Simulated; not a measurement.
Response of ZnPt to small distortions

```
CELL_PARAMETERS angstrom
2.85086 0.00000 0.00000
0.00000 2.85086 0.00000
0.00000 0.00000 3.49456
ATOMIC_POSITIONS crystal
Zn 0.50000 0.50000 0.50000
Pt 0.00000 0.00000 0.00000
```

Atom numbers follow the list: Zn1, Pt2.

The cell is the one relaxed in the Materials Project (mp-894), not relaxed further here; entries there can be hypothetical.

Spin–orbit coupling is left out, though it moves levels of the heavy atoms by tenths of an eV or more.

All numbers below come from DFT, r2SCAN, all-electron LAPW, scalar-relativistic.

The runs use a Γ-centred 12×12×9 k mesh, Fermi–Dirac smearing of 0.05 eV, basis error target 0.5 meV/atom, no spin polarisation.

The unchanged cell is at -0.68 GPa, so energy changes include a term −P ΔV where the volume moves.

In a metal, stresses and small energies carry noise from the k mesh.

x, y and z are the Cartesian axes of the cell as listed; fractional coordinates follow a strain, and an engineering shear is twice the off-diagonal strain component.

Problem. One change gave: energy change +3 meV/atom; stress change (xx, yy, zz, yz, xz, xy) 4.64, 4.64, 3.35, 0.00, 0.00, 0.00 GPa, compression positive. Which change was it?
A. atom 2 (Pt) moved by (0.0000, 0.0000, 0.0300) Å
B. x and y strained by -1 %, z held
C. z strained by -4 % at fixed volume

Solution. B. For z strained by -4 % at fixed volume: energy change +8 meV/atom; stress change (xx, yy, zz, yz, xz, xy) -2.01, -2.01, 2.69, 0.00, 0.00, 0.00 GPa, compression positive. For atom 2 (Pt) moved by (0.0000, 0.0000, 0.0300) Å: energy change +2 meV/atom; stress change (xx, yy, zz, yz, xz, xy) 0.10, 0.10, 0.07, 0.00, 0.00, 0.00 GPa, compression positive; change of the force on Pt2 (0.000, 0.000, -0.207) eV/Å.

Problem. What force constant does this one finite step give for Pt2 along its displacement (all its periodic images move with it)?

Solution. k = −ΔF·u/|u|² = 6.90 eV/Å², so the force pulls the atom back.

Time and hardware: 4 timed runs behind this (inputs of 2 atoms) needed 31 to 98 s of wall time each, on one thread of Arm Neoverse V1 (where recorded). Launch command of the longest: `dft run input.yaml --threads 1 --pin off --max-ram 2048MiB --backend cpu --events-out ev --progress --plain --runs-dir out`. Some hosts were shared, and the program was a development build.
